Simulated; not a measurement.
CrBr2:

```
CELL_PARAMETERS angstrom
3.74467 -1.83106 0.00000
3.74467 1.83106 0.00000
-0.72685 0.00000 6.46595
ATOMIC_POSITIONS crystal
Br 0.35423 0.35423 0.76677
Br 0.64577 0.64577 0.23323
Cr 0.00000 0.00000 0.00000
```

The cell is a database's computed one.

Program: an electronic-structure code. Alike in all runs: potentials or basis built-in PAW; cell as given; cutoff (eV) 420.

**Question.** Order these runs on this cell by their pressure, lowest first.
A. level PBE; spin collinear, ferromagnetic start; k mesh 8 × 8 × 4; smearing gaussian 0.03 eV
B. level RPBE; spin collinear, ferromagnetic start; k mesh 8 × 8 × 4; smearing fermi-dirac 0.05 eV; points for each segment of the path 14
C. level PBEsol; spin non-collinear, ferromagnetic start, SOC; k mesh 6 × 6 × 3; smearing fermi-dirac 0.05 eV; points for each segment of the path 14
D. level LDA; spin collinear, ferromagnetic start; k mesh 8 × 8 × 4; smearing gaussian 0.02 eV

**Answer.** D (-4.2 GPa), C (-2.3 GPa), A (-0.2 GPa), B (1.6 GPa).

Caveats: this functional lacks dispersion, which binds the layers, so the pressure and a relaxed spacing across them are unreliable (some runs); the PAW data sets come from PBE, with cores solved anew for the run's functional, which leaves a small shift of forces and pressure (some runs); the thresholds are loose for stress (some runs).

Wall-clock times with 3 atoms in the input: PBE single point, 6.5 s; LDA single point, 7.6 s; RPBE band structure, 9.2 s; PBEsol band structure with spin-orbit coupling, 41 s. They ran on 2 threads of various Intel Xeon processors. Each time covers all that its run computed. The hosts were shared, and the program was a development build.
